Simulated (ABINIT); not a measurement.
# Nb (Im-3m) in ABINIT: a series of runs

The runs below take Nb through band structure, equation of state, with AM05, LDA-PZ, PBEsol, LDA, HCTH407.

Everything below comes from runs of ABINIT 10.8.3 (patched build). Logs are shortened: lines on timing, memory, paths and dates and some standing lists are left out, and cuts for length are marked. The log counts tension as positive stress, the text compression.

**Measured values to compare with.**

“Pressure effects on the electronic structure and superconductivity of (TaNb)0.67(HfZrTi)0.33 high entropy alloy”, 2019, arxiv:1910.08312 quotes, for a bulk crystal of Nb: bulk modulus 169 GPa.

The runs below are set against these values where they give the same quantity.

### Step 1. Starting point

It takes space group Im-3m (No. 229, cubic). Conventional cell: a = 3.328 Å, b = 3.328 Å, c = 3.328 Å, α = 90.00°, β = 90.00°, γ = 90.00°. Nb (site symmetry m-3m) has 8 Nb at 2.88 Å as nearest neighbours.

### Step 2. Band structure, AM05

Contents of run.abi:

```
# Datasets: ground state, then fixed potential
ndtset 2

# Pseudopotentials
pp_dirpath "./"
pseudos "Nb.GGA_PBE-JTH.xml"

# Structure
acell 3*1.0
rprim
    -3.1444097851     3.1444097851     3.1444097851
     3.1444097851    -3.1444097851     3.1444097851
     3.1444097851     3.1444097851    -3.1444097851
ntypat 1
znucl 41
natom 1
typat 1
xred
     0.0000000000     0.0000000000     0.0000000000

# Plane-wave basis
ecut 15.0
pawecutdg 30.0

# Exchange and correlation
ixc -120135

# Bands and occupations
occopt 3
tsmear 0.00183747

# SCF cycle
nstep 100

# Output
iomode 3
prtwf 0
prteig 0
prtebands 0
prtden1 1

# Dataset 1
kptopt1 1
ngkpt1 11 11 11
nshiftk1 1
shiftk1 0.0 0.0 0.0
nband1 11
tolvrs1 1.0e-9

# Dataset 2: bands along G-H-N-G-P-H
iscf2 -2
getden2 1
nband2 15
nbdbuf2 2
tolwfr2 1.0e-12
kptopt2 -5
ndivsm2 5
prteig2 1
kptbounds2
     0.0000000000     0.0000000000     0.0000000000
     0.5000000000    -0.5000000000     0.5000000000
     0.0000000000     0.0000000000     0.5000000000
     0.0000000000     0.0000000000     0.0000000000
     0.2500000000     0.2500000000     0.2500000000
     0.5000000000    -0.5000000000     0.5000000000
```

Potentials or basis: JTH PAW PBE v2.0.

Started as:

```sh
> abinit run.abi > log 2>&1
```

run.abo:

```text
.Version 10.8.3 of ABINIT
 DATASET    1 : space group Im -3 m (#229); Bravais cI (body-center cubic)
================================================================================
 Values of the parameters that define the memory need for DATASET  1.
     intxc =       0    ionmov =       0      iscf =      17    lmnmax =      18
     lnmax =       6     mgfft =      20  mpssoang =       3    mqgrid =    3001
     natom =       1  nloc_mem =       2    nspden =       1   nspinor =       1
    nsppol =       1      nsym =      48    n1xccc =       1    ntypat =       1
    occopt =       3   xclevel =       2
       mpw =         370          nfft =        8000          nkpt =          56
 PAW method is used; the additional fine FFT grid is defined by:
   mgfftf=        30    nfftf =     27000
================================================================================
================================================================================

 DATASET    2 : space group Im -3 m (#229); Bravais cI (body-center cubic)
================================================================================
 Values of the parameters that define the memory need for DATASET  2.
     intxc =       0    ionmov =       0      iscf =      -2    lmnmax =      18
     lnmax =       6     mgfft =      20  mpssoang =       3    mqgrid =    3001
     natom =       1  nloc_mem =       2    nspden =       1   nspinor =       1
    nsppol =       1      nsym =      48    n1xccc =       1    ntypat =       1
    occopt =       3   xclevel =       2
       mpw =         370          nfft =        8000          nkpt =          30
 PAW method is used; the additional fine FFT grid is defined by:
   mgfftf=        30    nfftf =     27000
================================================================================
================================================================================

--------------------------------------------------------------------------------
------------- Echo of variables that govern the present computation ------------
--------------------------------------------------------------------------------
 -outvars: echo values of preprocessed input variables --------
            acell      1.0000000000E+00  1.0000000000E+00  1.0000000000E+00 Bohr
              amu      9.29063800E+01
             ecut      1.50000000E+01 Hartree
           getden1          0
           getden2          1
             iscf1         17
             iscf2         -2
                       outvar_i_n : Printing only first  50 k-points.
              ixc     -120135
           jdtset        1    2
                       outvar_i_n : Printing only first  50 k-points.
           kptopt1          1
           kptopt2         -5
         kptrlatt       11    0    0      0   11    0      0    0   11
          kptrlen1     5.99090526E+01
          kptrlen2     3.00000000E+01
            natom           1
            nband1         11
            nband2         15
           nbdbuf1          0
           nbdbuf2          2
           ndtset           2
           ndivsm1          0
           ndivsm2          5
            ngfft          20      20      20
          ngfftdg          30      30      30
             nkpt1         56
             nkpt2         30
            nstep         100
             nsym          48
           ntypat           1
                       prtocc : prtvol=0, do not print more k-points.
           occopt           3
        pawecutdg      3.00000000E+01 Hartree
         pawxcdev           0
[... 226 lines left out ...]
 R(3)=  3.1444098  3.1444098 -3.1444098  G(3)=  0.1590124  0.1590124  0.0000000
 Unit cell volume ucvol=  1.2435905E+02 bohr^3
 Angles (23,13,12)=  1.09471221E+02  1.09471221E+02  1.09471221E+02 degrees

 Coarse grid specifications (used for wave-functions):

 getcut: wavevector=  0.0000  0.0000  0.0000  ngfft=  20  20  20
         ecut(hartree)=     15.000   => boxcut(ratio)=   2.11156

 Fine grid specifications (used for densities):

 getcut: wavevector=  0.0000  0.0000  0.0000  ngfft=  30  30  30
         ecut(hartree)=     30.000   => boxcut(ratio)=   2.23406

 getcut : COMMENT -
  Note that boxcut > 2.2 ; recall that boxcut=Gcut(box)/Gcut(sphere) = 2
  is sufficient for exact treatment of convolution.
  Such a large boxcut is a waste : you could raise ecut
  e.g. ecut=   37.432836 Hartrees makes boxcut=2

--------------------------------------------------------------------------------

================================================================================
 Non-SCF case, kpt    1 (  0.00000  0.00000  0.00000), residuals and eigenvalues=
  7.90E-13  4.21E-13  7.08E-13  3.24E-13  5.36E-13  2.51E-13  3.64E-13  7.26E-14
  1.21E-13  2.89E-13  7.68E-13  3.71E-13  2.36E-13  4.72E-09  4.36E-08
 -1.5007E+00 -5.9647E-01 -5.9647E-01 -5.9647E-01  2.7713E-01  5.0827E-01
  5.0827E-01  5.0827E-01  6.1197E-01  6.1197E-01  1.0125E+00  1.0125E+00
  1.0125E+00  1.4005E+00  1.4005E+00
 Non-SCF case, kpt    2 (  0.07143 -0.07143  0.07143), residuals and eigenvalues=
  3.47E-13  6.36E-13  1.61E-13  8.52E-13  2.10E-13  3.23E-13  2.61E-13  7.54E-13
  1.97E-13  7.17E-13  1.73E-13  5.94E-13  6.20E-13  9.67E-11  2.09E-06
 -1.4999E+00 -5.9984E-01 -5.9795E-01 -5.9795E-01  2.9202E-01  5.0686E-01
  5.0686E-01  5.1506E-01  5.9024E-01  6.1952E-01  1.0327E+00  1.0382E+00
  1.0382E+00  1.2731E+00  1.4257E+00
 Non-SCF case, kpt    3 (  0.14286 -0.14286  0.14286), residuals and eigenvalues=
[... 153 lines left out ...]
  5.2307E-01  6.5012E-01  6.5012E-01  8.7473E-01  8.7829E-01  8.7829E-01
  1.1886E+00  1.1886E+00  1.2703E+00
 Non-SCF case, kpt   29 (  0.45833 -0.37500  0.45833), residuals and eigenvalues=
  3.01E-13  6.09E-13  3.03E-13  5.14E-13  1.53E-13  2.92E-13  3.09E-13  2.18E-13
  1.91E-13  2.99E-13  8.25E-13  2.10E-13  6.35E-13  6.31E-13  6.59E-13
 -1.4871E+00 -6.2890E-01 -6.2890E-01 -6.2446E-01  3.7204E-01  3.7204E-01
  6.2406E-01  6.7861E-01  6.7861E-01  8.4113E-01  8.4113E-01  8.5629E-01
  1.2018E+00  1.2193E+00  1.2193E+00
 Non-SCF case, kpt   30 (  0.50000 -0.50000  0.50000), residuals and eigenvalues=
  3.32E-13  8.22E-13  5.84E-13  4.34E-13  9.45E-14  2.73E-13  6.79E-13  6.30E-13
  4.27E-13  5.13E-13  5.94E-13  2.08E-13  6.58E-13  4.86E-13  8.36E-13
 -1.4865E+00 -6.2847E-01 -6.2847E-01 -6.2847E-01  3.6147E-01  3.6147E-01
  6.9567E-01  6.9567E-01  6.9567E-01  8.1907E-01  8.1907E-01  8.1907E-01
  1.1592E+00  1.2360E+00  1.2360E+00

--- !ResultsGS
iteration_state: {dtset: 2, }
comment   : Summary of ground state results
lattice_vectors:
- [ -3.1444098,   3.1444098,   3.1444098, ]
- [  3.1444098,  -3.1444098,   3.1444098, ]
- [  3.1444098,   3.1444098,  -3.1444098, ]
lattice_lengths: [   5.44628,    5.44628,    5.44628, ]
lattice_angles: [109.471, 109.471, 109.471, ] # degrees, (23, 13, 12)
lattice_volume:   1.2435905E+02
convergence: {deltae:  0.000E+00, res2:  0.000E+00, residm:  9.990E-13, diffor:  0.000E+00, }
etotal    :  -5.74999771E+01
entropy   :   0.00000000E+00
fermie    :   4.92921380E-01
cartesian_stress_tensor: null
pressure_GPa: null
xred      :
- [  0.0000E+00,   0.0000E+00,   0.0000E+00, Nb]
cartesian_forces: null
force_length_stats: {min: null, max: null, mean: null, }
...

 Integrated electronic density in atomic spheres:
 ------------------------------------------------
 Atom  Sphere_radius  Integrated_density
    1        2.22094         10.11933603

================================================================================

 ----iterations are completed or convergence reached----

 Mean square residual over all n,k,spin=   42.504E-14; max=  99.897E-14
 reduced coordinates (array xred) for    1 atoms
       0.000000000000      0.000000000000      0.000000000000

 cartesian coordinates (angstrom) at end:
    1      0.00000000000000     0.00000000000000     0.00000000000000
 length scales=  1.000000000000  1.000000000000  1.000000000000 bohr
              =  0.529177210544  0.529177210544  0.529177210544 angstroms
 Eigenvalues (hartree) for nkpt=  30  k points:
 kpt#   1, nband= 15, wtk=  1.00000, kpt=  0.0000  0.0000  0.0000 (reduced coord)
  -1.50070   -0.59647   -0.59647   -0.59647    0.27713    0.50827    0.50827    0.50827
   0.61197    0.61197    1.01248    1.01248    1.01248    1.40047    1.40047
 kpt#   2, nband= 15, wtk=  1.00000, kpt=  0.0714 -0.0714  0.0714 (reduced coord)
  -1.49989   -0.59984   -0.59795   -0.59795    0.29202    0.50686    0.50686    0.51506
   0.59024    0.61952    1.03270    1.03821    1.03821    1.27312    1.42570
 kpt#   3, nband= 15, wtk=  1.00000, kpt=  0.1429 -0.1429  0.1429 (reduced coord)
  -1.49770   -0.60824   -0.60227   -0.60227    0.33187    0.50721    0.50721    0.53493
   0.53988    0.63836    1.07723    1.10599    1.10599    1.12644    1.41714
 kpt#   4, nband= 15, wtk=  1.00000, kpt=  0.2143 -0.2143  0.2143 (reduced coord)
  -1.49467   -0.61763   -0.60859   -0.60859    0.38149    0.48307    0.51797    0.51797
   0.56633    0.65659    1.03683    1.12500    1.16838    1.16838    1.34683
 kpt#   5, nband= 15, wtk=  1.00000, kpt=  0.2857 -0.2857  0.2857 (reduced coord)
  -1.49151   -0.62459   -0.61573   -0.61573    0.41204    0.43239    0.54521    0.54521
   0.60599    0.67281    1.03386    1.10357    1.10357    1.16799    1.41956
 kpt#   6, nband= 15, wtk=  1.00000, kpt=  0.3571 -0.3571  0.3571 (reduced coord)
  -1.48885   -0.62787   -0.62223   -0.62223    0.39366    0.40100    0.59089    0.59089
[... 59 lines left out ...]
  -1.49133   -0.62885   -0.62885   -0.60237    0.41672    0.46253    0.46253    0.62891
   0.62891    0.85741    0.89030    0.89030    1.10537    1.22736    1.22736
 kpt#  27, nband= 15, wtk=  1.00000, kpt=  0.3750 -0.1250  0.3750 (reduced coord)
  -1.49019   -0.63010   -0.63010   -0.60532    0.43691    0.43691    0.44917    0.63086
   0.63086    0.86933    0.89513    0.89513    1.18506    1.18506    1.22033
 kpt#  28, nband= 15, wtk=  1.00000, kpt=  0.4167 -0.2500  0.4167 (reduced coord)
  -1.48857   -0.62976   -0.62976   -0.61480    0.40067    0.40067    0.52307    0.65012
   0.65012    0.87473    0.87829    0.87829    1.18855    1.18855    1.27034
 kpt#  29, nband= 15, wtk=  1.00000, kpt=  0.4583 -0.3750  0.4583 (reduced coord)
  -1.48712   -0.62890   -0.62890   -0.62446    0.37204    0.37204    0.62406    0.67861
   0.67861    0.84113    0.84113    0.85629    1.20180    1.21930    1.21930
 kpt#  30, nband= 15, wtk=  1.00000, kpt=  0.5000 -0.5000  0.5000 (reduced coord)
  -1.48655   -0.62847   -0.62847   -0.62847    0.36147    0.36147    0.69567    0.69567
   0.69567    0.81907    0.81907    0.81907    1.15922    1.23603    1.23603

== END DATASET(S) ==============================================================
================================================================================

 -outvars: echo values of variables after computation  --------
            acell      1.0000000000E+00  1.0000000000E+00  1.0000000000E+00 Bohr
           etotal1    -5.7499977054E+01
            fcart1    -0.0000000000E+00 -0.0000000000E+00 -0.0000000000E+00
            rprim     -3.1444097851E+00  3.1444097851E+00  3.1444097851E+00
                       3.1444097851E+00 -3.1444097851E+00  3.1444097851E+00
                       3.1444097851E+00  3.1444097851E+00 -3.1444097851E+00
           strten1     3.1749267619E-04  3.1749267619E-04  3.1749267619E-04
                       0.0000000000E+00  0.0000000000E+00  0.0000000000E+00
 Calculation completed.
```

Wall time 8.1 s (1 thread of AMD EPYC 9B14 (Zen 4), shared host); peak memory 0.11 GiB.

What came out:

| Property | Result |
| --- | --- |
| Free energy | -1564.6541 eV |
| Band gap on the k mesh | none (metal or under the smearing width) |
| Valence electrons inside the program's atomic spheres | Nb 10.12 (radii [1.1753] Å) |

Levels at the corners of the path, in eV from the Fermi level:
| point | band 3 | band 4 | band 5 | band 6 | band 7 | band 8 | band 9 | band 10 |
| --- | --- | --- | --- | --- | --- | --- | --- | --- |
| Γ | -29.64 | -29.64 | -5.87 | 0.42 | 0.42 | 0.42 | 3.24 | 3.24 |
| H | -30.51 | -30.51 | -3.58 | -3.58 | 5.52 | 5.52 | 5.52 | 8.88 |
| N | -30.04 | -29.65 | -3.61 | -1.55 | 2.18 | 3.27 | 3.93 | 6.26 |
| Γ | -29.64 | -29.64 | -5.87 | 0.42 | 0.42 | 0.42 | 3.24 | 3.24 |
| P | -30.29 | -30.29 | -1.05 | -1.05 | -1.05 | 4.06 | 4.06 | 9.20 |
| H | -30.51 | -30.51 | -3.58 | -3.58 | 5.52 | 5.52 | 5.52 | 8.88 |

Caveat: the cutoff is too short for stress, so the log's stress isn't used; the PAW data sets were made with another functional, which shifts forces and pressure a little.

(Part 1 of 3 ends here.)
